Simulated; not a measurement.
## Field gradients at the nuclei in GaBH6

The cell is a computed structure from the Materials Project (it need not be an observed phase), atoms as given.

```
Ga B H
1.0
     6.88637   -4.56988    0.00000
     6.88637    4.56988    0.00000
    -6.08178    0.00000    8.18663
Ga B H
6 6 36
Cartesian
  5.3659 1.6295 2.0467
  2.3250 -1.6295 6.1400
  -2.1884 -1.0022 6.4649
  6.8384 -1.0022 5.8150
  9.8793 1.0022 1.7217
  0.8525 1.0022 2.3716
  2.3250 3.0792 6.1400
  5.3659 -3.0792 2.0467
  -1.2200 0.5807 8.0876
  5.8701 0.5807 4.1923
  8.9110 -0.5807 0.0990
  1.8209 -0.5807 3.9943
  -3.9751 -0.7031 6.9081
  8.6252 -0.7031 5.3719
  11.6661 0.7031 1.2785
  -0.9342 0.7031 2.8148
  3.0197 2.4047 5.4177
  1.6304 2.4047 6.8623
  4.6713 -2.4047 2.7690
  6.0606 -2.4047 1.3244
  5.0689 0.1061 1.0385
  5.6629 0.1061 3.0548
  2.6220 -0.1061 7.1481
  2.0280 -0.1061 5.1318
  1.1111 0.1865 1.1056
  9.6208 0.1865 2.9877
  6.5799 -0.1865 7.0810
  -1.9298 -0.1865 5.1989
  1.2777 2.3084 3.0338
  9.4541 2.3084 1.0595
  6.4132 -2.3084 5.1528
  -1.7632 -2.3084 7.1271
  3.7075 -2.1716 5.7724
  0.9426 -2.1716 6.5076
  3.9835 2.1716 2.4143
  6.7484 2.1716 1.6791
  1.7809 -1.7847 3.9130
  8.9510 -1.7847 0.1803
  5.9101 1.7847 4.2737
  -1.2600 1.7847 8.0063
  2.6752 -0.1060 3.2887
  8.0567 -0.1060 0.8046
  5.0158 0.1060 4.8979
  -0.3657 0.1060 7.3820
  0.6500 -0.2066 3.7932
  10.0818 -0.2066 0.3001
  7.0409 0.2066 4.3934
  -2.3909 0.2066 7.8865
```

Atom numbers follow the list; atoms alike are taken as one site, whose name carries the number of the first.

Computed with an electronic-structure code: DFT, r2SCAN, plane waves and PAW, scalar-relativistic, 500 eV cutoff, Γ-centred 4×4×4 k-points, Fermi–Dirac smearing 0.02 eV.

C_Q = eQV_zz/h, which is 24.18 MHz for Q = 1 b and V_zz = 10²¹ V/m²; η = (V_xx − V_yy)/V_zz. Directions are in the Cartesian axes of the cell vectors above, for the atom listed; none is given where the gradient is under 0.02 or η is above 0.95.

```tsv
site	first atom	first shell	V_zz (10²¹ V/m²)	η	direction of V_zz (x, y, z)
Ga1	1	4 H at 1.53–1.85 Å; also 2 H at 2.30 Å	-28.8	0.23	0.97 0.00 -0.26
Ga3	3	4 H at 1.52–1.88 Å; also 2 H at 2.29–2.32 Å	-30.1	0.21	-0.06 0.74 -0.67
B7	7	4 H at 1.21–1.25 Å	1.15	0.77	0.81 0.00 0.59
B9	9	4 H at 1.21–1.25 Å	1.16	0.76	0.58 0.15 0.80
H13	13	1 B at 1.25 Å; also 1 Ga at 1.87 Å	1.60	0.35	0.58 0.59 0.57
H17	17	1 B at 1.21 Å	1.84	0.11	-0.59 0.55 0.59
H21	21	1 B at 1.25 Å; also 1 Ga at 1.85 Å	1.58	0.37	0.19 -0.25 0.95
H25	25	1 Ga at 1.53 Å; also 2 B at 3.07–3.08 Å	1.19	0.01	-0.17 0.53 0.83
H29	29	1 Ga at 1.52 Å; also 2 B at 3.08–3.09 Å, 1 Ga at 3.33 Å	1.21	0.01	0.27 0.86 0.44
H33	33	1 Ga at 1.53 Å; also 2 B at 3.04–3.10 Å, 1 Ga at 3.34 Å	1.17	0.01	0.91 -0.35 -0.24
H37	37	1 B at 1.21 Å	1.86	0.11	0.02 1.00 0.06
H41	41	1 B at 1.21 Å	1.88	0.11	0.70 0.40 -0.59
H45	45	1 B at 1.25 Å; also 1 Ga at 1.88 Å	1.61	0.33	0.89 -0.37 0.26
```

At H13, H17, H21, H37, H41 and H45 V_zz points along its bond to B (within 8°) in each case. At H25, H29 and H33 V_zz points along its bond to Ga (within 1°) in each case.

The lattice is static: at room temperature BH₄ may turn and average the couplings of its hydrogen.

Hardware: 1 thread of Arm Neoverse V2 (aarch64; 8 cores open to the job, memory cap 2.5 GiB, no GPU), a shared host with a load of 0.2 a core. Wall time 4 min, CPU time 4 min, peak memory 2.4 GiB.
